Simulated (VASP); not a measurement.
Here is a VASP 6.6.1 calculation.

The input INCAR:

```
SYSTEM = TiAu
PREC = Accurate
ENCUT = 520
EDIFF = 1E-7
ISMEAR = 0
SIGMA = 0.1
LREAL = .FALSE.
LASPH = .TRUE.
NELM = 100
ALGO = Normal
ISIF = 2
LWAVE = .FALSE.
LCHARG = .FALSE.
GGA = PS
NBANDS = 18
```

KPOINTS

```
Automatic mesh
0
G
  14 14 14
  0 0 0
```

Contents of POSCAR:

```
TiAu
1.0
    3.1699094794      0.0000000000      0.0000000000
    0.0000000000      3.1699094794      0.0000000000
    0.0000000000      0.0000000000      3.1699094794
Ti Au
1 1
Direct
    0.5000000000      0.5000000000      0.5000000000
    0.0000000000      0.0000000000      0.0000000000
```

Potentials or basis: VASP PAW PBE potentials, release 64 (Ti_sv, Au).

Run with:

```sh
$ cat potpaw_PBE.64/Ti_sv/POTCAR potpaw_PBE.64/Au/POTCAR > POTCAR
$ mpirun -np 1 vasp_std > vasp.out
```

(1) Estimate the band gap on the k mesh.

(2) What does it give for the pressure?

Answers

(1) none (metal or under the smearing width).

(2) 7.8 GPa.

Caveat: the PAW data sets were made with another functional, which shifts forces and pressure a little.

Run time: the PBEsol single point behind this (2 atoms in its input) took 36 s of wall time on one MPI rank of Intel Xeon Platinum 8259CL (Skylake/Cascade Lake). The host was shared, so the time is rough.
